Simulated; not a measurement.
CoO under pressure: fit and missing row

CoO, P6_3mc, a = 3.285 Å, c = 5.295 Å. This isn't the usual stable structure of the compound. The program: PBE+U, PAW, 420 eV, Γ-centred 12×12×6 mesh on 4 atoms, Gaussian smearing 0.02 eV; U_eff Co 3.32 eV; collinear spin, largest moment 2.4 μB, opposite moments cancel in the cell. Cell and atoms are relaxed at each pressure, and no other structure is tried, so the rows at high pressure may lie past a change of phase.

| V (Å³/atom) | P (GPa) |
| --- | --- |
| ? | 89.97 |
| 9.605 | 49.98 |
| 10.700 | 25.00 |
| 11.430 | 12.01 |
| 12.017 | 4.02 |
| 12.281 | 1.01 |
| 12.375 | 0.02 |
| 12.476 | -1.01 |

**Question.** Take V0 = 12.375 Å³/atom, count pressures from its P0 = 0.02 GPa, fit the third-order Birch–Murnaghan form to the other rows, and predict the missing volume.

**Answer.** With the Eulerian strain f = ½[(V0/V)^(2/3) − 1] and y = (P − P0)/[3f(1 + 2f)^(5/2)], the form is the line y = B0 + 1.5 B0 (B0′ − 4) f. Rows (f, y): 0.09202, 118.6; 0.05091, 128.3; 0.02719, 128.8; 0.00988, 128.5; 0.00255, 127.8; -0.00270, 128.9. Means f = 0.02997, y = 126.82; Σ(Δf)² = 0.006519, ΣΔfΔy = -0.6131; the slope is their ratio. y = 129.6 − 94.05 f GPa, so B0 = 129.6 GPa and B0′ = 4 + 2 × (-94.05)/(3 × 129.6) = 3.52. P = 89.97 GPa is met at f = 0.13925 (y = 116.50), so V = V0 (1 + 2f)^(−3/2) = 8.560 Å³/atom. The run gave 7.507 Å³/atom, so the fit is 1.053 Å³/atom too high, 21 % of the span of the series, against an rms of 0.020 Å³/atom on the fitted rows. The row lies outside the fitted range. The points of y bend away from a line: a fourth-order term fitted to them gives P = 85.23 GPa at this row's volume (the line 151.49, the run 89.97). The records add, with no proof that it causes the miss: the gap is closed there and open in the run one row up. With a term in f² added B0′ becomes 4.51, so this figure hangs on the form.

The state reached may not be the lowest one. Where the gap has closed, the smearing of 0.02 eV or less is narrow for a metal on this mesh.

Cost: 14 of the runs behind this (inputs of 4 atoms) needed 51 s to 4.6 min of wall time each (median 76 s), on one thread of Intel Xeon 6975P-C (Granite Rapids). Of these: PBE+U cell relaxation, 77 s. Launch command: `dft run input.yaml --threads 1 --pin off --max-ram 2560MiB --backend cpu --events-out ev --progress --plain --runs-dir out`. The hosts were shared, and the program was a development build.
